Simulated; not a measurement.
Crystal: AgO.

```
Ag O
1.0
     0.00000    2.40800    2.40800
     2.40800    0.00000    2.40800
     2.40800    2.40800    0.00000
Ag O
1 1
Direct
  0.00000 0.00000 0.00000
  0.75000 0.75000 0.75000
```

| Item | Value |
| --- | --- |
| Program | unnamed code |
| Task | single point |
| Functional | PBE |
| Potentials or basis | all-electron LAPW, scalar-relativistic |
| Cutoff | 393 eV (chosen from the basis error) |
| Basis error allowed | 0.001 eV/atom |
| k mesh | 10 × 10 × 10 |
| Occupations | fermi-dirac, width 0.05 eV |
| Spin | no spin polarisation |

On this cell: pressure 18.1 GPa; largest force zero by symmetry; band gap on the k mesh none (metal or under the smearing width).

The same run follows on a disturbed copy (atoms moved at random, drawn with an rms of 0.05 Å):

```
Ag O
1.0
     0.00000    2.40800    2.40800
     2.40800    0.00000    2.40800
     2.40800    2.40800    0.00000
Ag O
1 1
Direct
  0.01559 0.98792 0.98728
  0.74826 0.74393 0.74886
```

Q: What does the disturbed cell give?

A: The energy (extrapolated to zero smearing) moves by +2.9 meV/atom; pressure 18.3 GPa; largest force 0.274 eV/Å; band gap on the k mesh none (metal or under the smearing width).

Forces on the atoms (eV/Å):
```
Ag   0.197 -0.121 -0.147
O   -0.197  0.121  0.147
```

Stress tensor (GPa, compression positive):
```
18.23 -1.62 -1.09
-1.62 18.30  2.34
-1.09  2.34 18.27
```

Caveats: an odd number of electrons without spin polarisation forces a metal; a magnetic or distorted state may lie lower; so large a pressure means that the cell lies far from this level's equilibrium, or that cutoff or potentials fall short (some runs).

Timing: of two timed runs behind this (PBE single point; inputs of 2 atoms), the shorter took 25 s of wall time and the longer 4.1 min, on one thread of Arm Neoverse V1. Launch command: `dft run input.yaml --threads 1 --pin off --max-ram 2560MiB --backend cpu --events-out ev --progress --plain --runs-dir out`. The hosts were shared, so the times are rough. The program was a development build.
